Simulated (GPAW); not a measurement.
Wanted: an ASE script for a GPAW 26.7.0 run.

| Item | Value |
| --- | --- |
| Task | relaxation of cell and atoms |
| Functional | BLYP |
| Dispersion | D3(BJ) |
| Potentials or basis | PAW data sets generated in the run's folder for this functional |
| Cutoff | 800 eV |
| Basis | pw |
| k mesh | 11 × 11 × 11 |
| Occupations | fermi-dirac, width 0.05 eV |
| Spin | collinear spin, ferromagnetic start |
| Starting moments | [2.0, 0.0] μB |
| Eigensolver | davidson |
| Maxiter | 150 |
| Optimizer | BFGS |
| Fmax | 0.02 eV/Å |
| Max steps | 100 |
| Convergence | density=1e-05 forces=0.0001 |

The structure of CoO lies in CoO.xyz:

```xyz
2
Lattice="0.0000000000 2.1315000000 2.1315000000 2.1315000000 0.0000000000 2.1315000000 2.1315000000 2.1315000000 0.0000000000" Properties=species:S:1:pos:R:3 pbc="T T T"
Co     0.0000000000      0.0000000000      0.0000000000
O      2.1315000000      2.1315000000      2.1315000000
```

The input as run:

run.py

```python
from ase.calculators.mixing import SumCalculator
from ase.filters import FrechetCellFilter
from ase.io import read, write
from ase.optimize import BFGS
from dftd3.ase import DFTD3
from gpaw import GPAW, PW, setup_paths

setup_paths.insert(0, '.')

atoms = read('CoO.xyz')
atoms.set_initial_magnetic_moments([2.0, 0.0])

calc = GPAW(mode=PW(800),
            xc='BLYP',
            kpts={'size': (11, 11, 11), 'gamma': True},
            occupations={'name': 'fermi-dirac', 'width': 0.05},
            nbands=17,
            convergence={'density': 1e-05, 'forces': 0.0001},
            eigensolver='davidson',
            maxiter=150,
            txt='gpaw.txt')
atoms.calc = SumCalculator([calc, DFTD3(method='blyp', damping='d3bj')])
opt = BFGS(FrechetCellFilter(atoms), trajectory='relax.traj', logfile='-')
done = opt.run(fmax=0.02, steps=100)
calc.write('gs.gpw')
write('result.traj', atoms)
print('Converged:', done)
print('Cell:', atoms.cell.cellpar().round(4))
print('Volume:', round(atoms.get_volume(), 4))
print(atoms.get_scaled_positions().round(5))
```

Potentials or basis: PAW data sets generated in the run's folder for this functional, pw.

Launch:

```sh
$ gpaw-setup -f BLYP Co O
$ OMP_NUM_THREADS=1 python run.py
```

Results of the run:

The relaxed volume is 9.65 Å³/atom. The relaxed cell is a = 3.011 Å, b = 3.011 Å, c = 3.011 Å, α = 60.00°, β = 60.00°, γ = 60.00° and the space group after relaxing (to 0.05 Å) is Fm-3m (No. 225). The energy gained by relaxing is 0.4 meV/atom, the ionic steps are 5 and the pressure after relaxing is 0.2 GPa. The band gap on the k mesh is none (metal or under the smearing width), the net moment is 2.80 μB per cell and the site moments are Co +2.43; O +0.22 μB. The dispersion energy per atom is -0.558 eV.

Caveat: each step starts from the last one's moments, so a moment once lost doesn't come back; the real-space grid changes only in steps as the cell moves; a cell with one magnetic atom can't hold antiferromagnetic order, which such compounds often take; semilocal functionals often make such compounds metallic where correlation or magnetic order opens a gap, which also shifts bond lengths; pairwise dispersion overbinds metals, which lowers pressure and volume.

Wall time 85 s on 1 thread of Intel(R) Xeon(R) Platinum 8559C (Emerald Rapids) (shared host), peak memory 0.31 GiB.
